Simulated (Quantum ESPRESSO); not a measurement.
Write the native input for Quantum ESPRESSO 7.5 that does the following.

```
Task                        : band structure
Functional                  : LDA
Potentials or basis         : SG15 PBE 1.2
Cutoff                      : 952 eV
Density cutoff              : 3810 eV
k mesh                      : 13 × 13 × 13
Occupations                 : fermi-dirac, width 0.05 eV
Spin                        : collinear spin, ferromagnetic start
Starting moments            : [3.0] μB
Form of the LDA correlation : PZ81
Mixing beta                 : 0.3
Most SCF iterations         : 120
SCF threshold               : 2e-10 Ry
```

Fe:

```
Fe
1.0
    -1.44300    1.44300    1.44300
     1.44300   -1.44300    1.44300
     1.44300    1.44300   -1.44300
Fe
1
Direct
  0.00000 0.00000 0.00000
```

One way to write it, as run:

pw.in

```
&CONTROL
  calculation = 'scf'
  prefix = 'pwscf'
  outdir = './tmp'
  pseudo_dir = './pseudo'
  tprnfor = .true.
  tstress = .true.
  disk_io = 'low'
/
&SYSTEM
  ibrav = 0
  A = 2.49934932
  nat = 1
  ntyp = 1
  ecutwfc = 70
  nbnd = 17
  input_dft = 'pz'
  occupations = 'smearing'
  smearing = 'fd'
  degauss = 0.00367493
  nspin = 2
  starting_magnetization(1) = 0.1875
/
&ELECTRONS
  conv_thr = 2d-10
  electron_maxstep = 120
  mixing_beta = 0.3
/
ATOMIC_SPECIES
Fe    55.8450 Fe_ONCV_PBE-1.2.upf
CELL_PARAMETERS alat
  -0.5773502681    0.5773502681    0.5773502681
   0.5773502681   -0.5773502681    0.5773502681
   0.5773502681    0.5773502681   -0.5773502681
ATOMIC_POSITIONS alat
Fe     0.0000000000    0.0000000000    0.0000000000
K_POINTS automatic
13 13 13 0 0 0
```

bands.in

```
&CONTROL
  calculation = 'bands'
  prefix = 'pwscf'
  outdir = './tmp'
  pseudo_dir = './pseudo'
  disk_io = 'low'
  verbosity = 'high'
/
&SYSTEM
  ibrav = 0
  A = 2.49934932
  nat = 1
  ntyp = 1
  ecutwfc = 70
  nbnd = 17
  input_dft = 'pz'
  occupations = 'smearing'
  smearing = 'fd'
  degauss = 0.00367493
  nspin = 2
  starting_magnetization(1) = 0.1875
/
&ELECTRONS
  conv_thr = 1d-08
  electron_maxstep = 120
  mixing_beta = 0.3
  diago_full_acc = .true.
  startingwfc = 'random'
/
ATOMIC_SPECIES
Fe    55.8450 Fe_ONCV_PBE-1.2.upf
CELL_PARAMETERS alat
  -0.5773502681    0.5773502681    0.5773502681
   0.5773502681   -0.5773502681    0.5773502681
   0.5773502681    0.5773502681   -0.5773502681
ATOMIC_POSITIONS alat
Fe     0.0000000000    0.0000000000    0.0000000000
K_POINTS crystal
60
 0.0000000000  0.0000000000  0.0000000000 1
 0.0416666667 -0.0416666667  0.0416666667 1
 0.0833333333 -0.0833333333  0.0833333333 1
 0.1250000000 -0.1250000000  0.1250000000 1
 0.1666666667 -0.1666666667  0.1666666667 1
 0.2083333333 -0.2083333333  0.2083333333 1
 0.2500000000 -0.2500000000  0.2500000000 1
 0.2916666667 -0.2916666667  0.2916666667 1
 0.3333333333 -0.3333333333  0.3333333333 1
 0.3750000000 -0.3750000000  0.3750000000 1
 0.4166666667 -0.4166666667  0.4166666667 1
 0.4583333333 -0.4583333333  0.4583333333 1
 0.5000000000 -0.5000000000  0.5000000000 1
 0.4375000000 -0.4375000000  0.5000000000 1
 0.3750000000 -0.3750000000  0.5000000000 1
 0.3125000000 -0.3125000000  0.5000000000 1
 0.2500000000 -0.2500000000  0.5000000000 1
 0.1875000000 -0.1875000000  0.5000000000 1
 0.1250000000 -0.1250000000  0.5000000000 1
 0.0625000000 -0.0625000000  0.5000000000 1
 0.0000000000  0.0000000000  0.5000000000 1
 0.0000000000  0.0000000000  0.4444444444 1
 0.0000000000  0.0000000000  0.3888888889 1
 0.0000000000  0.0000000000  0.3333333333 1
 0.0000000000  0.0000000000  0.2777777778 1
 0.0000000000  0.0000000000  0.2222222222 1
 0.0000000000  0.0000000000  0.1666666667 1
 0.0000000000  0.0000000000  0.1111111111 1
 0.0000000000  0.0000000000  0.0555555556 1
 0.0000000000  0.0000000000  0.0000000000 1
 0.0227272727  0.0227272727  0.0227272727 1
 0.0454545455  0.0454545455  0.0454545455 1
 0.0681818182  0.0681818182  0.0681818182 1
 0.0909090909  0.0909090909  0.0909090909 1
 0.1136363636  0.1136363636  0.1136363636 1
 0.1363636364  0.1363636364  0.1363636364 1
 0.1590909091  0.1590909091  0.1590909091 1
 0.1818181818  0.1818181818  0.1818181818 1
 0.2045454545  0.2045454545  0.2045454545 1
 0.2272727273  0.2272727273  0.2272727273 1
 0.2500000000  0.2500000000  0.2500000000 1
 0.2708333333  0.1875000000  0.2708333333 1
 0.2916666667  0.1250000000  0.2916666667 1
 0.3125000000  0.0625000000  0.3125000000 1
 0.3333333333  0.0000000000  0.3333333333 1
 0.3541666667 -0.0625000000  0.3541666667 1
 0.3750000000 -0.1250000000  0.3750000000 1
 0.3958333333 -0.1875000000  0.3958333333 1
 0.4166666667 -0.2500000000  0.4166666667 1
 0.4375000000 -0.3125000000  0.4375000000 1
 0.4583333333 -0.3750000000  0.4583333333 1
 0.4791666667 -0.4375000000  0.4791666667 1
 0.5000000000 -0.5000000000  0.5000000000 1
 0.2500000000  0.2500000000  0.2500000000 1
 0.2083333333  0.2083333333  0.2916666667 1
 0.1666666667  0.1666666667  0.3333333333 1
 0.1250000000  0.1250000000  0.3750000000 1
 0.0833333333  0.0833333333  0.4166666667 1
 0.0416666667  0.0416666667  0.4583333333 1
 0.0000000000  0.0000000000  0.5000000000 1
```

Potentials or basis: SG15 PBE 1.2.

Run with:

```console
$ OMP_NUM_THREADS=1 pw.x -in pw.in > pw.out
$ OMP_NUM_THREADS=1 pw.x -in bands.in > bands.out
```

It gave:

```
Pressure                                              : -29.1 GPa
Band gap on the k mesh                                : none (metal or under the smearing width)
Net moment                                            : 2.19 μB per cell
Absolute moment                                       : 2.27 μB per cell
Site moments                                          : Fe +2.22 μB
Valence electrons inside the program's atomic spheres : Fe 14.42
```

Caveat: the potentials were made for another functional, which shifts forces and pressure; the pressure on the cell as given is tens of GPa.

Wall time 53 s on 1 thread of Arm Neoverse V1 (shared host), peak memory 0.09 GiB.
